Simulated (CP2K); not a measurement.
The system is NbAgO3.

```
Ag Nb O
1.0
     4.02399    0.00000    0.00000
     0.00000    4.02399    0.00000
     0.00000    0.00000    4.02399
Ag Nb O
1 1 3
Direct
  0.50000 0.50000 0.50000
  0.00000 0.00000 0.00000
  0.00000 0.00000 0.50000
  0.00000 0.50000 0.00000
  0.50000 0.00000 0.00000
```

The cell comes from a database or a generator and needn't be the stable form of this composition.

Program: CP2K 2026.2. Alike in all runs: task band structure; no spin polarisation; cell as given; k mesh 7 × 7 × 7.

Problem. Order these runs on this cell by their band gap on the k mesh, lowest first.
A. level r2SCAN; potentials or basis POTENTIAL_UZH Ag GTH-SCAN-q11, Nb GTH-SCAN-q13, O GTH-SCAN-q6; TZVP-MOLOPT-SCAN-GTH basis; smearing fermi-dirac 0.05 eV; EPS_DEFAULT 1.0E-9; NGRIDS 5; points a segment of the path (NPOINTS) 6; bands added on the path 6; CUTOFF of the grids 850 Ry
B. level LDA; potentials or basis GTH_POTENTIALS Ag GTH-PADE-q11, Nb GTH-PADE-q13, O GTH-PADE-q6; TZVP-MOLOPT-PBE-GTH basis; smearing fermi-dirac 0.1 eV; EPS_DEFAULT 1.0E-9; NGRIDS 5; points a segment of the path (NPOINTS) 10; bands added on the path 2; CUTOFF of the grids 600 Ry
C. level TB-mBJ; potentials or basis POTENTIAL_UZH Ag GTH-PBE-q11, Nb GTH-PBE-q13, O GTH-PBE-q6; TZVP-MOLOPT-PBE-GTH basis; smearing fermi-dirac 0.05 eV; EPS_DEFAULT 1.0E-10; NGRIDS 4; points a segment of the path (NPOINTS) 8; bands added on the path 4; CUTOFF of the grids 850 Ry

Solution. C (0.38 eV), B (1.34 eV), A (1.63 eV).

Caveats: the basis of atomic orbitals isn't converged, which shifts pressures, moduli and gaps; this is a model potential without an energy functional, so only levels have meaning (some runs).

A k mesh can miss the band edges.

Wall time of the runs with 5 atoms in the input: LDA band structure, 56 s; r2SCAN band structure, 2.7 min; TB-mBJ band structure, 11 min. They ran on 3 MPI ranks of AMD EPYC 7R43 (Zen 3). Launch command: `OMP_NUM_THREADS=1 mpirun -n 3 cp2k.psmp -i nbago3_bands.inp -o nbago3_bands.out`. This isn't a like-for-like benchmark. The hosts were shared with other jobs.
